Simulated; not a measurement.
Geometry optimisation: input, command and trajectory.

```yaml
crystal:
  lattice:
    - [3.6759968101, 0.0, 0.0]
    - [-1.8379984051, 3.1835066218, 0.0]
    - [0.0, 0.0, 4.7285922131]
  atoms:
    - { symbol: Pt, position: [0.3333333333, 0.6666666667, 0.0092114319] }
    - { symbol: Se, position: [0.0, 0.0, 0.7316502669] }
    - { symbol: S, position: [0.6666666667, 0.3333333333, 0.2591383012] }
basis:
  ecutwfc: 420
kpoints:
  mp_grid: { grid: [12, 12, 8] }
hamiltonian:
  xc: pbe
  dispersion: d3bj
scf:
  occupations: { method: gaussian, width: 0.1 }
output:
  forces: true
  stress: true
  eigenvalues: true
relax:
  adjacent_minimum: "off"
  f_tol: 0.02
  max_steps: 70
  cell: { stress_tol: 0.1 }
```

```bash
dft run input.yaml --threads 2 --pin off --max-ram 5120MiB --backend cpu --events-out ev --progress --plain --runs-dir out
```

These are results of DFT PBE+D3(BJ), scalar-relativistic, plane waves, PAW, not measurements.

Of 3 frames 3 are shown, positions in Å and forces in eV/Å; the SCF threshold varies from step to step. Steps run on the plane waves of an earlier cell, with a Pulay correction in the pressure. The basis is chosen afresh for the last frame, the zero of the energies, and can be on the way; energy and pressure step there, also at an unchanged geometry.

```xyz
3
Lattice="3.6760 0.0000 0.0000 -1.8380 3.1835 0.0000 0.0000 0.0000 4.7286" Properties=species:S:1:pos:R:3:forces:R:3 pbc="T T T" step=1 free_energy_over_end_meV_per_atom=0.04 pressure_GPa=0.00
Pt    0.0000    2.1223    0.0436    0.0000    0.0000    0.0030
Se    0.0000    0.0000    3.4597    0.0000    0.0000   -0.0070
S     1.8380    1.0612    1.2254    0.0000    0.0000    0.0040
3
Lattice="3.6778 0.0000 0.0000 -1.8389 3.1850 0.0000 0.0000 0.0000 4.7159" Properties=species:S:1:pos:R:3:forces:R:3 pbc="T T T" step=2 free_energy_over_end_meV_per_atom=-0.01 pressure_GPa=-0.02
Pt    0.0000    2.1234    0.0437    0.0000    0.0000   -0.0030
Se    0.0000    0.0000    3.4478    0.0000    0.0000    0.0020
S     1.8389    1.0617    1.2243    0.0000    0.0000    0.0010
3
Lattice="3.6778 0.0000 0.0000 -1.8389 3.1850 0.0000 0.0000 0.0000 4.7159" Properties=species:S:1:pos:R:3:forces:R:3 pbc="T T T" step=3 free_energy_over_end_meV_per_atom=0.00 pressure_GPa=-0.02
Pt    0.0000    2.1234    0.0437    0.0000    0.0000   -0.0030
Se    0.0000    0.0000    3.4478    0.0000    0.0000    0.0020
S     1.8389    1.0617    1.2243    0.0000    0.0000    0.0010
```

Time: 13 s on 2 threads of AMD EPYC 9R14 (Zen 4) (shared host), peak memory 0.58 GiB.

Spin–orbit coupling is left out, which can shift energies with elements as heavy as these.